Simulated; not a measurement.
# Na₂S: ab initio molecular dynamics

Method: DFT PBE, scalar-relativistic, plane waves, PAW. The runs took a 420 eV cutoff, a shifted (0.5, 0.5, 0.5 steps) 2×2×2 mesh and Fermi–Dirac smearing (0.039 eV). The mesh is coarse. No spin polarisation.

18 atoms, starting at 1.01 times the perfect crystal's volume (space group P6_3/mmc, not the usual structure, the cell as given, not relaxed at this level); Langevin thermostat and barostat at 450 K (friction 0.05 fs⁻¹), target pressure 0 GPa; 48 steps of 3 fs. The run is short and not equilibrated. The steps keep the starting cell's plane waves.

First frame:

```
Na S
1.0
     7.01854   -4.05216    0.00000
     7.01854    4.05216    0.00000
     4.67903    0.00000    6.65803
Na S
12 6
Cartesian
  7.0185 -1.3507 4.9935
  11.6976 -1.3507 4.9935
  9.3581 2.7014 4.9935
  9.3581 -2.7014 1.6645
  7.0185 1.3507 1.6645
  11.6976 1.3507 1.6645
  14.0371 0.0000 3.3290
  4.6790 0.0000 3.3290
  9.3581 0.0000 3.3290
  0.0000 0.0000 0.0000
  4.6790 0.0000 0.0000
  9.3581 0.0000 0.0000
  7.0185 -1.3507 1.6645
  11.6976 -1.3507 1.6645
  9.3581 2.7014 1.6645
  9.3581 -2.7014 4.9935
  7.0185 1.3507 4.9935
  11.6976 1.3507 4.9935
```

```
Mean temperature over the second half                                                                                                          : 400 K
Mean pressure over the second half (kinetic part included)                                                                                     : 1.2 GPa
Mean potential energy above the perfect crystal (as given, at volume ratio 1; its own run had another smearing, without effect beside its gap) : 35 meV/atom
Mean volume over the second half                                                                                                               : 20.71 Å³/atom
Mean-square drift of Na from first to last step (mean shift of all atoms removed)                                                              : 0.06 Å²
Mean-square drift of S from first to last step (mean shift of all atoms removed)                                                               : 0.06 Å²
```

Pair distribution functions g(r), second half of the run, up to half the cell's height:

| r (Å) | Na-Na | Na-S |
| --- | --- | --- |
| 2.35 | 0.0 | 0.0 |
| 2.45 | 0.0 | 0.3 |
| 2.55 | 0.0 | 1.6 |
| 2.65 | 0.1 | 3.3 |
| 2.75 | 0.2 | 4.6 |
| 2.85 | 0.6 | 2.2 |
| 2.95 | 1.7 | 1.8 |
| 3.05 | 3.7 | 3.4 |
| 3.15 | 3.2 | 2.7 |
| 3.25 | 4.0 | 4.1 |

Along the run (potential energy from its first value; pressure with the kinetic part):

```
t (fs) T (K)  ΔE_pot (meV/atom) P (GPa)
   0.0    425                0.0      0.0
   3.0    336                0.4     -0.1
   6.0    365                1.3     -0.1
   9.0    415                2.8      0.0
  12.0    356                4.7      0.1
  15.0    382                6.6      0.2
  18.0    286                8.6      0.2
  21.0    352               10.7      0.4
  24.0    411               13.0      0.5
  27.0    438               15.7      0.6
  30.0    478               18.9      0.7
  33.0    534               22.0      0.8
  36.0    383               25.2      0.8
  39.0    307               28.3      0.9
  42.0    283               30.8      1.0
  45.0    270               32.4      1.0
  48.0    386               32.8      1.1
  51.0    393               33.1      1.2
  54.0    375               33.8      1.2
  57.0    460               34.5      1.2
  60.0    550               34.7      1.3
  63.0    436               35.2      1.2
  66.0    400               35.6      1.2
  69.0    298               36.2      1.1
  72.0    234               36.9      1.1
  75.0    310               37.0      1.1
  78.0    325               36.6      1.1
  81.0    372               36.3      1.1
  84.0    349               36.5      1.1
  87.0    257               36.7      1.1
  90.0    302               35.9      1.1
  93.0    346               34.2      1.1
  96.0    426               31.6      1.2
  99.0    548               28.7      1.2
 102.0    519               26.6      1.1
 105.0    476               25.6      1.1
 108.0    401               25.3      1.0
 111.0    343               25.6      1.0
 114.0    356               26.4      1.0
 117.0    387               27.5      1.0
 120.0    564               29.0      1.2
 123.0    454               31.1      1.1
 126.0    519               34.0      1.2
 129.0    468               37.3      1.2
 132.0    482               40.5      1.3
 135.0    417               43.6      1.3
 138.0    405               45.7      1.4
 141.0    430               47.2      1.5
 144.0    320               48.7      1.5
```

Wall times with 18 atoms in the input: PBE single point, 3.3 s; PBE dynamics run, 2.8 min. They ran on 4 threads (processor not recorded). Launch command: `dft run input.yaml --threads 4 --pin off --max-ram 5120MiB --backend cpu --events-out ev --progress --plain --runs-dir out`. Each time covers all that its run computed. The program was a development build.
